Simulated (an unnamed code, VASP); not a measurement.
# TiSi in VASP and in the unnamed code

```
CELL_PARAMETERS angstrom
1.82821 -2.13165 0.00000
1.82821 2.13165 0.00000
0.00000 0.00000 3.82913
ATOMIC_POSITIONS crystal
Ti 0.50000 0.50000 0.00000
Si 0.00000 0.00000 0.50000
```

Change from the starting cell: volume scaled by 1.02.

Alike in both runs: task single point; functional PBEsol; k mesh 10 × 10 × 7; occupations fermi-dirac, width 0.05 eV; no spin polarisation.

|  | VASP | unnamed code |
| --- | --- | --- |
| version | VASP 6.6.1 | unnamed code |
| potentials or method | VASP PAW PBE potentials, release 64 (Ti_sv, Si), cutoff 520 eV | all-electron LAPW, scalar-relativistic |

```tsv
	VASP	unnamed code	unnamed code less VASP
gap on the k mesh at the Fermi level (eV)	none	none	-
pressure (GPa)	-6.7	-6.8	-0.06
largest component of the traceless stress (GPa)	0.48	0.50	+0.016
```

A gap of «none» marks a metal or a gap that the smearing closes. The unnamed code ran all-electron here, so the differences hold the error of VASP's frozen core and of both bases.

Caveats: the PAW data sets were made with another functional, which shifts forces and pressure a little (VASP).

Time and hardware:

|  | VASP | unnamed code |
| --- | --- | --- |
| wall time | not given | 16 s |
| run on | 1 core | 1 thread |
| processor | Intel Xeon Platinum 8559C (Emerald Rapids) | Arm Neoverse V2 |
| launch command | `mpirun -np 1 vasp_std > vasp.out` | `dft run input.yaml --threads 1 --pin off --max-ram 3072MiB --backend cpu --events-out ev --progress --plain --runs-dir out` |

Each time is that of a single run on a host shared with other jobs, which can slow it. A run may also have computed things that aren't shown. The unnamed code was a development build. These times show the scale of the cost.
